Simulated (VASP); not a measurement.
# NbH (F-43m) in VASP: a series of runs

Runs on NbH. Level: PBE. Tasks: single point, relaxation of cell and atoms.

Everything below comes from runs of VASP 6.6.1. Logs are shortened: lines on timing, memory, paths and dates and some standing lists are left out, and cuts for length are marked.

## (1) Starting point

Symmetry: F-43m, No. 216, cubic system. The conventional cell has a = 4.448 Å, b = 4.448 Å, c = 4.448 Å, α = 90.00°, β = 90.00°, γ = 90.00°. Nb (site symmetry -43m) has 4 H at 1.93 Å as nearest neighbours. H (site symmetry -43m) has 4 Nb at 1.93 Å as nearest neighbours.

## (2) Single point, PBE

INCAR

```
SYSTEM = NbH
  PREC = Accurate
  ENCUT = 520
  EDIFF = 1E-7
  ISMEAR = 0
  SIGMA = 0.1
  LREAL = .False.
  LASPH = .True.
  NELM = 100
  ALGO = Normal
  ISIF = 2
  LWAVE = .False.
  LCHARG = .False.
  GGA = PE
  NBANDS = 14
```

KPOINTS

```
regular mesh
0
Gamma
  8 8 8
  0 0 0
```

POSCAR

```
NbH
1.0
    0.0000000000      2.2240549822      2.2240549822
    2.2240549822      0.0000000000      2.2240549822
    2.2240549822      2.2240549822      0.0000000000
Nb H
1 1
Direct
    0.0000000000      0.0000000000      0.0000000000
    0.2500000000      0.2500000000      0.2500000000
```

Potentials or basis: VASP PAW PBE potentials, release 64 (Nb_sv, H).

Run with:

```
> cat potpaw_PBE.64/Nb_sv/POTCAR potpaw_PBE.64/H/POTCAR > POTCAR
> mpirun -np 1 vasp_std > vasp.out
```

OUTCAR:

```text
SYSTEM = NbH
   PREC = Accurate
   ENCUT = 520
   EDIFF = 1E-7
   ISMEAR = 0
   LREAL = .False.
   LASPH = .True.
   NELM = 100
   ISIF = 2
   GGA = PE

 ion  position               nearest neighbor table
   1  0.000  0.000  0.000-   2 1.93   2 1.93   2 1.93   2 1.93
   2  0.250  0.250  0.250-   1 1.93   1 1.93   1 1.93   1 1.93

  LATTYP: Found a face centered cubic cell.
 ALAT       =     4.4481099644

  Lattice vectors:

 A1 = (   0.0000000000,   2.2240549822,   2.2240549822)
 A2 = (   2.2240549822,   0.0000000000,   2.2240549822)
 A3 = (   2.2240549822,   2.2240549822,   0.0000000000)

Analysis of symmetry for initial positions (statically):
=====================================================================
 Subroutine PRICEL returns:
 Original cell was already a primitive cell.

 Routine SETGRP: Setting up the symmetry group for a
 face centered cubic supercell.

 Subroutine GETGRP returns: Found 24 space group operations
 (whereof 24 operations were pure point group operations)
 out of a pool of 48 trial point group operations.

The static configuration has the point symmetry T_d .

Analysis of symmetry for dynamics (positions and initial velocities):
=====================================================================
 Subroutine PRICEL returns:
 Original cell was already a primitive cell.

 Routine SETGRP: Setting up the symmetry group for a
 face centered cubic supercell.

 Subroutine GETGRP returns: Found 24 space group operations
 (whereof 24 operations were pure point group operations)
 out of a pool of 48 trial point group operations.

The dynamic configuration has the point symmetry T_d .

 Subroutine INISYM returns: Found 24 space group operations
 (whereof 24 operations are pure point group operations),
 and found     1 'primitive' translations

----------------------------------------------------------------------------------------

                                     Primitive cell

  volume of cell :      22.0022

  direct lattice vectors                    reciprocal lattice vectors
     0.000000000  2.224054982  2.224054982    -0.224814586  0.224814586  0.224814586
     2.224054982  0.000000000  2.224054982     0.224814586 -0.224814586  0.224814586
     2.224054982  2.224054982  0.000000000     0.224814586  0.224814586 -0.224814586

  length of vectors
     3.145288719  3.145288719  3.145288719     0.389390285  0.389390285  0.389390285

  position of ions in fractional coordinates (direct lattice)
     0.000000000  0.000000000  0.000000000
     0.250000000  0.250000000  0.250000000

  ion indices of the primitive-cell ions
   primitive index   ion index
                 1           1
                 2           2

----------------------------------------------------------------------------------------

 KPOINTS: regular mesh

Automatic generation of k-mesh.
 Grid dimensions read from file:
 generate k-points for:    8    8    8

 Generating k-lattice:

  Cartesian coordinates                     Fractional coordinates (reciprocal lattice)
    -0.028101823  0.028101823  0.028101823     0.125000000  0.000000000  0.000000000
     0.028101823 -0.028101823  0.028101823     0.000000000  0.125000000  0.000000000
     0.028101823  0.028101823 -0.028101823     0.000000000  0.000000000  0.125000000

  Length of vectors
     0.048673786  0.048673786  0.048673786

  Shift w.r.t. Gamma in fractional coordinates (k-lattice)
     0.000000000  0.000000000  0.000000000

 Subroutine IBZKPT returns following result:
 ===========================================

 Found     29 irreducible k-points:

 Following reciprocal coordinates:
            Coordinates               Weight
  0.000000  0.000000  0.000000      1.000000
  0.125000  0.000000  0.000000      8.000000
  0.250000  0.000000  0.000000      8.000000
  0.375000  0.000000  0.000000      8.000000
  0.500000  0.000000  0.000000      4.000000
  0.125000  0.125000  0.000000      6.000000
[... 16 lines left out ...]
  0.500000  0.250000  0.125000     48.000000
 -0.375000  0.250000  0.125000     24.000000
 [... further k-points ...]
   k-points           NKPTS =     29   k-points in BZ     NKDIM =     29   number of bands    NBANDS=     14
   number of dos      NEDOS =    301   number of ions     NIONS =      2
   total plane-waves  NPLWV =  13824
   dimension x,y,z NGX =    24 NGY =   24 NGZ =   24
   dimension x,y,z NGXF=    48 NGYF=   48 NGZF=   48
   ions per type =               1   1
   NGX,Y,Z   is equivalent  to a cutoff of  12.69, 12.69, 12.69 a.u.
   NGXF,Y,Z  is equivalent  to a cutoff of  25.37, 25.37, 25.37 a.u.
 SYSTEM =  NbH
   PREC   = accura    normal or accurate (medium, high low for compatibility)
   ISTART =      0    job   : 0-new  1-cont  2-samecut
   ICHARG =      2    charge: 1-file 2-atom 10-const
   ISPIN  =      1    spin polarized calculation?
   LNONCOLLINEAR =      F non collinear calculations
   LSORBIT =      F    spin-orbit coupling
   LASPH  =      T    aspherical Exc in radial PAW
   ENCUT  =  520.0 eV  38.22 Ry    6.18 a.u.   5.85  5.85  5.85*2*pi/ulx,y,z
   NELM   =    100;   NELMIN=  2; NELMDL= -5     # of ELM steps
   EDIFF  = 0.1E-06   stopping-criterion for ELM
   LREAL  =      F    real-space projection
   EDIFFG = 0.1E-05   stopping-criterion for IOM
   NSW    =      0    number of steps for IOM
   IBRION =     -1    ionic relax: 0-MD 1-quasi-New 2-CG
   NFREE  =      0    steps in history (QN), initial steepest desc. (CG)
   ISIF   =      2    stress and relaxation
   ISYM   =      2    0-nonsym 1-usesym 2-fastsym
   POTIM  = 0.5000    time-step for ionic-motion
   TEBEG  =    0.0;   TEEND  =   0.0 temperature during run
   PSTRESS=    0.0 pullay stress
   NELECT =      14.0000    total number of electrons
   NUPDOWN=      -1.0000    fix difference up-down
   EMIN   =  10.00;   EMAX   =-10.00  energy-range for DOS
   EFERMI =   0.00;   METHOD = LEGACY
   ISMEAR =     0;   SIGMA  =   0.10  broadening in eV -4-tet -1-fermi 0-gaus
   EFERMI_NEDOS =   21; number of points for ismear=-14 and -15
   IALGO  =     38    algorithm
   IMIX   =      4    mixing-type and parameters
     AMIX     =   0.40;   BMIX     =  1.00
     AMIX_MAG =   1.60;   BMIX_MAG =  1.00
  volume/ion in A,a.u.               =      11.00        74.24
  Fermi-wavevector in a.u.,A,eV,Ry     =   1.408084  2.660894 26.976290  1.982701
  Thomas-Fermi vector in A             =   2.530278
   LORBIT       =      0    0 simple, 1 ext, 2 COOP (PROOUT), +10 PAW based schemes
   GGA     = PE    functional components
   LHFCALC =     F    Hartree Fock is set to
   AEXX    =    0.0000 exact exchange contribution
   IVDW    =     0    specifies the selected vdW correction
   LEPSILON=     F    determine dielectric tensor
   LRPA    =     F    only Hartree local field effects (RPA)
 non-spin polarized calculation
 Gauss-broadening in eV      SIGMA  =   0.10
  energy-cutoff  :      520.00
  volume of cell :       22.00
 maximum number of plane-waves:       609
   NGX = 11   NGY = 11   NGZ = 11

 number of electron      14.0000000 magnetization

 Free energy of the ion-electron system (eV)
  ---------------------------------------------------
  ext. energy  EPLUGINS =         0.00000000
  ---------------------------------------------------
  free energy    TOTEN  =       -13.71517233 eV

  energy without entropy =      -13.70434185  energy(sigma->0) =      -13.70975709

 E-fermi :   9.5674     XC(G=0): -11.9743

 val. band max:        9.5657499289   @ k =   0.1250   0.1250   0.0000
 cond. band min:       9.5759798034   @ k =   0.2500   0.0000   0.0000
 fundamental gap:      0.0102298745
 Fermi energy:         9.5673738883

 k-point     1 :       0.0000    0.0000    0.0000
  band No.  band energies     occupation
      1     -45.4291      2.00000
      2     -21.0721      2.00000
      3     -21.0721      2.00000
      4     -21.0721      2.00000
      5       0.7449      2.00000
      6       9.1851      2.00000
      7       9.1851      2.00000
      8       9.1851      2.00000
      9      11.6459      0.00000
     10      11.6459      0.00000
     11      14.1835      0.00000
     12      24.6050      0.00000
     13      24.6050      0.00000
     14      24.6050      0.00000

 k-point     2 :       0.1250    0.0000    0.0000
  band No.  band energies     occupation
      1     -45.4135      2.00000
      2     -21.1924      2.00000
      3     -21.0870      2.00000
      4     -21.0870      2.00000
      5       1.1237      2.00000
      6       8.5048      2.00000
      7       9.3883      1.98868
      8       9.3883      1.98868
      9      11.4996      0.00000
     10      11.4996      0.00000
     11      15.3518      0.00000
     12      22.9707      0.00000
     13      25.4637      0.00000
     14      25.4637      0.00000

 k-point     3 :       0.2500    0.0000    0.0000
  band No.  band energies     occupation
      1     -45.3758      2.00000
      2     -21.4748      2.00000
      3     -21.1228      2.00000
      4     -21.1228      2.00000
      5       1.9529      2.00000
      6       7.8380      2.00000
      7       9.5760      0.90313
      8       9.5760      0.90313
      9      11.6546      0.00000
     10      11.6546      0.00000
     11      16.9479      0.00000
     12      21.3767      0.00000
     13      26.6585      0.00000
     14      27.5170      0.00000

 k-point     4 :       0.3750    0.0000    0.0000
  band No.  band energies     occupation
      1     -45.3377      2.00000
      2     -21.7465      2.00000
      3     -21.1583      2.00000
      4     -21.1583      2.00000
      5       2.5055      2.00000
      6       8.2993      2.00000
      7       9.3465      1.99821
      8       9.3465      1.99821
      9      12.5790      0.00000
     10      12.5790      0.00000
     11      17.0693      0.00000
     12      19.3213      0.00000
     13      25.4989      0.00000
     14      25.4989      0.00000

 k-point     5 :       0.5000    0.0000    0.0000
  band No.  band energies     occupation
      1     -45.3218      2.00000
      2     -21.8562      2.00000
      3     -21.1729      2.00000
      4     -21.1729      2.00000
      5       2.6147      2.00000
      6       8.9619      2.00000
      7       9.2020      2.00000
      8       9.2020      2.00000
      9      13.1663      0.00000
     10      13.1663      0.00000
     11      16.7012      0.00000
[... 276 lines left out ...]
 k-point    22 :       0.3750    0.2500    0.1250
  band No.  band energies     occupation
      1     -45.3476      2.00000
      2     -21.5456      2.00000
      3     -21.2643      2.00000
      4     -21.1698      2.00000
      5       2.5811      2.00000
      6       7.2188      2.00000
      7       9.0793      2.00000
      8      10.6887      0.00000
      9      10.8341      0.00000
     10      12.9147      0.00000
     11      18.5809      0.00000
     12      21.6904      0.00000
     13      23.6403      0.00000
     14      24.2017      0.00000

 k-point    23 :       0.5000    0.2500    0.1250
  band No.  band energies     occupation
      1     -45.3169      2.00000
      2     -21.6901      2.00000
      3     -21.3521      2.00000
      4     -21.2126      2.00000
      5       3.0395      2.00000
      6       7.6259      2.00000
      7       8.4484      2.00000
      8      10.4629      0.00000
      9      12.0752      0.00000
     10      14.0796      0.00000
     11      18.2864      0.00000
     12      19.6902      0.00000
     13      22.2691      0.00000
     14      24.9197      0.00000

 k-point    24 :      -0.3750    0.2500    0.1250
  band No.  band energies     occupation
      1     -45.3042      2.00000
      2     -21.7512      2.00000
      3     -21.3811      2.00000
      4     -21.2355      2.00000
      5       3.1507      2.00000
      6       7.9470      2.00000
      7       8.3976      2.00000
      8      10.2736      0.00000
      9      12.8180      0.00000
     10      14.8133      0.00000
     11      16.7087      0.00000
     12      19.5650      0.00000
     13      22.1259      0.00000
     14      24.0425      0.00000

 [... further k-points ...]

------------------------ aborting loop because EDIFF is reached ----------------------------------------

  FORCE on cell =-STRESS in cart. coord.  units (eV):
  Direction    XX          YY          ZZ          XY          YZ          ZX
  --------------------------------------------------------------------------------------
  -------------------------------------------------------------------------------------
  Total       -0.0318250     -0.0318250     -0.0318250     -0.0000000      0.0000000     -0.0000000
  in kB       -2.3174579     -2.3174579     -2.3174579     -0.0000000      0.0000000     -0.0000000
  external PRESSURE =      -2.3174579 kB  Pullay stress =       0.0000000 kB

 VOLUME and BASIS-vectors are now :
 -----------------------------------------------------------------------------
  energy-cutoff  :      520.00
  volume of cell :       22.00
      direct lattice vectors                 reciprocal lattice vectors
     0.000000000  2.224054982  2.224054982    -0.224814586  0.224814586  0.224814586
     2.224054982  0.000000000  2.224054982     0.224814586 -0.224814586  0.224814586
     2.224054982  2.224054982  0.000000000     0.224814586  0.224814586 -0.224814586

 POSITION                                       TOTAL-FORCE (eV/Angst)
 -----------------------------------------------------------------------------------
      0.00000      0.00000      0.00000        -0.000000     -0.000000     -0.000000
      1.11203      1.11203      1.11203         0.000000      0.000000      0.000000
 -----------------------------------------------------------------------------------
    total drift:                               -0.000000     -0.000000     -0.000000

  FREE ENERGIE OF THE ION-ELECTRON SYSTEM (eV)
  ---------------------------------------------------
  free  energy   TOTEN  =       -13.7151723302 eV

  energy  without entropy=      -13.7043418486  energy(sigma->0) =      -13.70975709
```

Wall time 5.9 s (1 thread of Intel Xeon Platinum 8559C (Emerald Rapids), shared host); peak memory 0.13 GiB.

What came out:

| Quantity | Value |
| --- | --- |
| Free energy | -13.7152 eV |
| Pressure | -0.2 GPa |
| Band gap on the k mesh | none (metal or under the smearing width) |

Levels at points of the mesh, in eV from the Fermi level:
| k point | band 5 | band 6 | band 7 | band 8 | band 9 | band 10 |
| --- | --- | --- | --- | --- | --- | --- |
| (0.00, 0.00, 0.00) | -8.82 | -0.38 | -0.38 | -0.38 | 2.08 | 2.08 |
| (0.50, 0.00, 0.00) | -6.95 | -0.61 | -0.37 | -0.37 | 3.60 | 3.60 |
| (0.50, 0.50, 0.00) | -6.40 | -3.68 | 0.26 | 3.69 | 3.94 | 3.94 |

[end of part 1 of 2]
